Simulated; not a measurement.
Input for the program (plane-wave DFT, PAW):

```yaml
crystal:
  lattice:
    - [3.3941350866, 0.0, 0.0]
    - [-1.6970675433, 2.9394072089, 0.0]
    - [0.0, 0.0, 9.0391569719]
  atoms:
    - { symbol: Ta, position: [0.0, 0.0, 0.5] }
    - { symbol: In, position: [0.6666666667, 0.3333333333, 0.0] }
    - { symbol: S, position: [0.6666666667, 0.3333333333, 0.67589174] }
    - { symbol: S, position: [0.6666666667, 0.3333333333, 0.32410826] }
basis:
  ecutwfc: 420
kpoints:
  mp_grid: { grid: [15, 15, 6] }
hamiltonian:
  xc: pbesol
scf:
  occupations: { method: gaussian, width: 0.1 }
output:
  forces: true
  stress: true
  eigenvalues: true
  populations: true
```

It can be run as
```bash
dft run input.yaml --threads 1 --pin off --backend cpu --events-out ev --progress --plain --runs-dir out  # memory cap (--max-ram) not shown
```

Computed with an electronic-structure code, DFT PBEsol, scalar-relativistic, plane waves, PAW.

From the run's log, abridged (iterations and final results):

```
SCF iter   1: F=—  HF=-17105.248375 eV  |F-HF|=—  |Δ(HF+E_count)|=         —  Δρ=6.17e-3  dr2=7.31e-2  ethr=1.77e-3  ⟨swp⟩=5.4  Hψ=11955  notcnv=0
SCF iter   2: F=—  HF=-17105.238777 eV  |F-HF|=—  |Δ(HF+E_count)|=   9.60e-3  Δρ=2.26e-3  dr2=4.42e-3  ethr=1.92e-4  ⟨swp⟩=1.0  Hψ=3354  notcnv=0
SCF iter   3: F=—  HF=-17105.238865 eV  |F-HF|=—  |Δ(HF+E_count)|=   8.77e-5  Δρ=1.03e-3  dr2=1.08e-3  ethr=1.16e-5  ⟨swp⟩=2.5  Hψ=4091  notcnv=0  defer=2
SCF iter   4: F=—  HF=-17105.239011 eV  |F-HF|=—  |Δ(HF+E_count)|=   1.46e-4  Δρ=2.13e-4  dr2=1.01e-4  ethr=2.83e-6  ⟨swp⟩=2.1  Hψ=3440  notcnv=0
SCF iter   5: F=—  HF=-17105.239032 eV  |F-HF|=—  |Δ(HF+E_count)|=   2.06e-5  Δρ=7.17e-5  dr2=9.03e-6  ethr=2.67e-7  ⟨swp⟩=2.2  Hψ=3433  notcnv=0
SCF iter   6: F=—  HF=-17105.239012 eV  |F-HF|=—  |Δ(HF+E_count)|=   2.01e-5  Δρ=2.32e-5  dr2=9.02e-7  ethr=2.38e-8  ⟨swp⟩=2.0  Hψ=3454  notcnv=0
SCF iter   7: F=-17105.239012 eV  HF=-17105.239012 eV  |F-HF|=4.88e-8  |Δ(HF+E_count)|=   1.12e-7  Δρ=7.00e-6  dr2=7.97e-8  ethr=2.63e-10  ⟨swp⟩=6.1  Hψ=11212  notcnv=0
SCF 1 converged in 7 iterations: F = -17105.239012 eV  dr2 = 7.97e-8
SCF converged after 7 iterations
Free energy (F): -17105.239012 eV
Harris-Foulkes:  -17105.239012 eV  (|F-HF|=4.88e-8)
Internal energy: -17105.228338 eV  (E = F + TS)
E sigma→0 (E₀):  -17105.233675 eV
Entropy (-TS):   -0.010673 eV (-2.668 meV/atom)
Fermi energy:    9.074129 eV
--- Per-component energies (eV) ---
  E_band       = -246.373660
  E_kinetic    = 816.789039
  E_local      = -2547.014605  (includes V_loc(G=0)·N_el)
  E_nonlocal   = 440.827316
  E_hartree    = 971.530812
  E_xc         = -621.782527
  E_vxc        = -477.005112  (∫ρ·V_xc dr)
  E_paw        = -13521.670397  (= ΣΔE_a)
  E_vpaw       = -423.032584  (= ΣTr[D̂ρ^β])
  E_aug_tail   = 0.000172  (compensation charges beyond the density's cutoff)
  E_ewald      = -2644.481596
  E_core_change = 0.573448  (= ΣΔE_core)
  E_smearing   = -0.010673  (= −TS)
--- Forces (eV/Å), atoms counted from 1 ---
  atom   1  Ta     0.00000000     0.00000000     0.00000000
  atom   2  In     0.00000000     0.00000000     0.00000000
  atom   3  S      0.00000000     0.00000000    -0.94839457
  atom   4  S      0.00000000     0.00000000     0.94839457
--- Stress (GPa, compression-positive) ---
       -8.130955       0.000000       0.000000
        0.000000      -8.130955       0.000000
        0.000000       0.000000      -8.049972
  P = ⅓ Tr σ = -8.1040 GPa (-81.040 kbar)
--- Band table (eV; the first three rows and the last of 108) ---
  k-point 0: bands = ["-59.0685", "-25.5646", "-25.4567", "-25.4567", "-5.4891", "-5.2585", "-5.2585", "-5.1079", "-5.1079", "-5.0250", "-3.8963", "1.4184", "4.1474", "5.6807", "6.4450", "6.4450", "7.4113", "7.4113", "9.9365", "11.7626", "11.7626", "11.8145", "11.8145"]
  k-point 1: bands = ["-59.0685", "-25.5646", "-25.4567", "-25.4567", "-5.4683", "-5.2586", "-5.2586", "-5.1079", "-5.1079", "-5.0554", "-3.8897", "1.5171", "3.7495", "6.1527", "6.4458", "6.4458", "7.4097", "7.4097", "9.7133", "11.7677", "11.7677", "11.8125", "11.8125"]
  k-point 2: bands = ["-59.0686", "-25.5646", "-25.4567", "-25.4567", "-5.4151", "-5.2586", "-5.2586", "-5.1274", "-5.1079", "-5.1079", "-3.8771", "1.7873", "3.1112", "6.4474", "6.4474", "7.0024", "7.4066", "7.4066", "9.1177", "11.7469", "11.7802", "11.7802", "11.8063"]
  k-point 107: bands = ["-59.0569", "-25.6413", "-25.6122", "-25.5126", "-5.2055", "-5.2055", "-5.1903", "-5.1566", "-5.1565", "-3.4363", "-3.1852", "3.9441", "4.0850", "4.6826", "4.8747", "5.3708", "5.7376", "8.7233", "9.2150", "9.4997", "9.5236", "11.1226", "12.3105"]
--- Löwdin populations: 4 sites ---
  site symbol q [e]
     0     Ta     12.5039
     1     In     12.9087
     2      S      6.1858
     3      S      6.1858
  spilling = 0.005682 (of n_electrons = 38.000000)
```

The calculation finished and met its thresholds.

Spin–orbit coupling is left out, which can shift energies with elements as heavy as these.

Run time: the PBEsol single point behind this (4 atoms in its input) took 43 s (wall time) on one thread (processor not recorded). The program was a development build.
